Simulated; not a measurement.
**Rb4CdBr6 — ⁷⁹Br NMR of the central transition**

Cell: a COD entry, its atoms then relaxed with PBE in this cell.

Space group R-3c:H (No. 167); a = 13.0330, c = 16.2680 Å, γ = 120.00°.

```csv
site,Wyckoff,site symmetry,x,y,z
Rb1,6a,32,0.0000,0.0000,0.2500
Rb3,18e,.2,0.0439,0.3333,0.5833
Cd,6b,-3.,0.0000,0.0000,0.0000
Br,36f,1,0.8575,0.3644,0.4335
```

One atom of each set is listed; the run and its k-mesh use a cell of 22 atoms with edges of 9.27, 9.27, 9.27 Å.

Method: Kohn–Sham DFT, PBE, plane waves and PAW, scalar-relativistic, 420 eV cutoff, Γ-centred 3×3×3 k-points, Fermi–Dirac smearing 0.02 eV.

⁷⁹Br has I = 3/2 and Q = 308.7 mb (Pyykkö 2018); at 21.1 T its Larmor frequency is ν₀ = 225.9 MHz. Only the quadrupole interaction is simulated: positions count from each site's isotropic chemical shift, and shift anisotropy, dipolar and J coupling are left out.

Task: Simulate the second-order pattern (static powder, Gaussian broadening 500 kHz) of site Br (1 Cd at 2.83 Å).

Result: The calculation gives C_Q = 112 MHz and η = 0.14, so ν_Q = 56.2 MHz and the centre of gravity lies at -6232 ppm (-1408 kHz).

offset (kHz), height and a bar:
```
  -5845.0          0 
  -5607.7          5 #
  -5370.5         24 #######
  -5133.3         49 ###############
  -4896.1         64 ###################
  -4658.9         72 ######################
  -4421.7         83 #########################
  -4184.5         97 #############################
  -3947.3        100 ##############################
  -3710.0         87 ##########################
  -3472.8         73 ######################
  -3235.6         65 ###################
  -2998.4         60 ##################
  -2761.2         57 #################
  -2524.0         54 ################
  -2286.8         52 ###############
  -2049.6         50 ###############
  -1812.3         49 ###############
  -1575.1         48 ##############
  -1337.9         47 ##############
  -1100.7         47 ##############
   -863.5         47 ##############
   -626.3         46 ##############
   -389.1         46 ##############
   -151.9         44 #############
     85.4         40 ############
    322.6         38 ###########
    559.8         38 ###########
    797.0         40 ############
   1034.2         42 #############
   1271.4         45 ##############
   1508.6         50 ###############
   1745.8         57 #################
   1983.1         70 #####################
   2220.3         88 ##########################
   2457.5         90 ###########################
   2694.7         64 ###################
   2931.9         28 ########
   3169.1          6 ##
   3406.3          1
```

At Br V_zz points along its bond to Cd (within 2°).

With ν_Q/ν₀ up to 0.25, terms beyond second order are no longer negligible.

Without spin–orbit coupling (the program notes it for Cd) the gradients can shift by some per cent, and by up to a factor of two, as the program warns.

Time and hardware: the run behind this (22 atoms in its input) needed 1.9 min of wall time on one thread of Arm Neoverse V1. Command: `dft run input.yaml --threads 1 --pin off --max-ram 3072MiB --backend cpu --events-out ev --progress --plain --runs-dir out`. The host was shared, and the program was a development build.
